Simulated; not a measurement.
Input for the program (plane-wave DFT, PAW):

```yaml
crystal:
  lattice:
    - [5.718830475, 0.0, 0.0]
    - [-2.8594152375, 4.9526524713, 0.0]
    - [0.0, 0.0, 4.4866901106]
  atoms:
    - { symbol: Rh, position: [0.5, 0.0, 0.0] }
    - { symbol: Rh, position: [0.5, 0.5, 0.0] }
    - { symbol: Rh, position: [0.0, 0.5, 0.0] }
    - { symbol: Pb, position: [0.3333333333, 0.6666666667, 0.5] }
    - { symbol: Pb, position: [0.6666666667, 0.3333333333, 0.5] }
    - { symbol: Pb, position: [0.0, 0.0, 0.0] }
basis:
  ecutwfc: 420
kpoints:
  mp_grid: { grid: [6, 6, 8] }
hamiltonian:
  xc: pbesol
scf:
  occupations: { method: gaussian, width: 0.1 }
output:
  forces: true
  stress: true
  eigenvalues: true
relax:
  adjacent_minimum: "off"
  f_tol: 0.01
  max_steps: 30
  cell: { stress_tol: 0.1, fix: [volume] }
```

Run as
```bash
dft run input.yaml --threads 2 --pin off --max-ram 5120MiB --backend cpu --events-out ev --progress --plain --runs-dir out
```

Computed with DFT PBEsol, scalar-relativistic, plane waves, PAW.

Part of what the program printed, abridged (final results; tables in files aren't shown):

```
SCF 2 converged in 4 iterations: F = -54281.473821 eV  dr2 = 3.36e-11
SCF converged after 4 iterations
Free energy (F): -54281.473821 eV
Harris-Foulkes:  -54281.473821 eV  (|F-HF|=1.46e-11)
Internal energy: -54281.462694 eV  (E = F + TS)
E sigma→0 (E₀):  -54281.468257 eV
Entropy (-TS):   -0.011127 eV (-1.855 meV/atom)
Fermi energy:    14.773665 eV
--- Per-component energies (eV) ---
  E_band       = -554.247543
  E_kinetic    = 2603.170851
  E_local      = -10020.841553  (includes V_loc(G=0)·N_el)
  E_nonlocal   = 2137.069523
  E_hartree    = 3904.002662
  E_xc         = -1315.568512
  E_vxc        = -1228.890977  (∫ρ·V_xc dr)
  E_paw        = -41358.167288  (= ΣΔE_a)
  E_vpaw       = -1852.763446  (= ΣTr[D̂ρ^β])
  E_aug_tail   = 0.002623  (compensation charges beyond the density's cutoff)
  E_ewald      = -10232.145948
  E_core_change = 1.014949  (= ΣΔE_core)
  E_smearing   = -0.011127  (= −TS)
--- Forces (eV/Å), atoms counted from 1 ---
  atom   1  Rh     0.00000000     0.00000000     0.00000000
  atom   2  Rh     0.00000000     0.00000000     0.00000000
  atom   3  Rh     0.00000000     0.00000000     0.00000000
  atom   4  Pb     0.00000000     0.00000000     0.00000000
  atom   5  Pb     0.00000000     0.00000000     0.00000000
  atom   6  Pb     0.00000000     0.00000000     0.00000000
--- Stress (GPa, compression-positive) ---
       -3.549207       0.000000       0.000000
        0.000000      -3.549207       0.000000
        0.000000       0.000000      -3.503523
  P = ⅓ Tr σ = -3.5340 GPa (-35.340 kbar)
--- Band table (eV; the first three rows and the last of 35) ---
  k-point 0: bands = ["-63.0765", "-63.0503", "-63.0503", "-31.2293", "-31.0703", "-31.0621", "-31.0621", "-31.0388", "-31.0388", "-30.9150", "-30.9150", "-30.8950", "-2.2432", "-2.1344", "-2.1344", "-2.1221", "-2.1221", "-2.1078", "-2.0422", "-2.0422", "-2.0236", "-2.0236", "-1.9694", "-1.9694", "-1.9632", "-1.9632", "-1.8998", "3.4285", "6.0992", "7.7306", "10.1885", "10.6223", "10.6223", "10.7188", "11.7535", "11.7535", "12.4591", "12.4591", "12.8981", "12.8981", "13.0488", "13.8584", "13.9284", "13.9284", "13.9639", "13.9639", "14.6996", "15.4127", "16.7726", "16.7726", "17.7553", "18.4439", "19.1813", "19.1813", "19.9273", "21.2998"]
  k-point 1: bands = ["-63.0765", "-63.0503", "-63.0503", "-31.2290", "-31.0708", "-31.0621", "-31.0621", "-31.0387", "-31.0387", "-30.9151", "-30.9151", "-30.8950", "-2.2390", "-2.1353", "-2.1353", "-2.1200", "-2.1200", "-2.0997", "-2.0662", "-2.0662", "-2.0085", "-2.0085", "-1.9743", "-1.9743", "-1.9534", "-1.9534", "-1.9037", "3.5490", "6.0822", "7.5315", "10.5190", "10.5887", "10.7698", "10.7698", "11.7740", "11.7740", "12.2147", "12.2147", "12.6513", "13.1628", "13.1628", "13.8457", "13.9318", "13.9318", "13.9429", "13.9429", "14.7916", "15.4129", "16.4790", "16.4790", "17.0805", "19.0614", "19.1090", "19.1090", "19.1791", "21.3346"]
  k-point 2: bands = ["-63.0765", "-63.0503", "-63.0503", "-31.2284", "-31.0718", "-31.0622", "-31.0622", "-31.0387", "-31.0387", "-30.9151", "-30.9151", "-30.8950", "-2.2290", "-2.1389", "-2.1389", "-2.1165", "-2.1165", "-2.0982", "-2.0982", "-2.0799", "-1.9963", "-1.9963", "-1.9712", "-1.9712", "-1.9435", "-1.9435", "-1.9131", "3.8955", "5.9892", "7.1788", "9.9549", "11.1392", "11.1392", "11.5329", "11.8920", "11.8920", "11.8967", "11.8967", "12.1545", "13.5406", "13.5406", "13.8155", "13.9015", "13.9015", "13.9388", "13.9388", "14.7622", "15.4134", "15.6584", "15.6584", "16.1153", "17.5386", "18.8860", "18.8860", "20.6072", "20.6072"]
  k-point 34: bands = ["-63.0633", "-63.0633", "-63.0503", "-31.1119", "-31.1119", "-31.0560", "-31.0560", "-31.0386", "-31.0006", "-30.9785", "-30.9397", "-30.9397", "-2.2204", "-2.1986", "-2.1293", "-2.1293", "-2.1176", "-2.1078", "-2.1078", "-2.0421", "-2.0421", "-1.9799", "-1.9799", "-1.9342", "-1.9035", "-1.9035", "-1.8471", "5.7417", "5.7417", "6.1996", "10.1064", "10.1064", "10.1825", "11.3737", "11.3737", "11.8917", "12.0373", "12.0373", "12.5585", "12.5585", "13.0773", "13.3693", "13.5675", "13.5675", "13.6915", "13.6915", "14.1848", "14.2768", "16.0701", "17.6827", "17.6827", "18.8287", "19.0012", "19.0012", "21.4731", "23.6879"]
--- Relaxed structure (1 steps of the walk, 1 accepted, 1 SCFs on fresh bases) ---
  F+E_penalty+E_count = -54281.47382057 eV   max|allowed force component| = 1.002e-16 eV/Å   (the final SCF, on the basis selected at the relaxed cell)
  cell:  # Å, volume = 127.0782 Å³
    - [5.71883047, 0.0, 0.0]
    - [-2.85941523, 4.95265247, 0.0]
    - [0.0, 0.0, 4.4866901106]
  atoms:
    - { symbol: Rh, position: [0.5, 0.0, 0.0] }
    - { symbol: Rh, position: [0.5, 0.49999999, 0.0] }
    - { symbol: Rh, position: [0.0, 0.49999999, 0.0] }
    - { symbol: Pb, position: [0.33333333, 0.66666666, 0.5] }
    - { symbol: Pb, position: [0.66666666, 0.33333333, 0.5] }
    - { symbol: Pb, position: [0.0, 0.0, 0.0] }
```

The relaxation met its thresholds.

It took 11 s on 2 threads of AMD EPYC 7R43 64-Core Processor (Zen 3), on a shared host, peak memory 0.59 GiB.

Spin–orbit coupling is left out, which can shift energies with elements as heavy as these.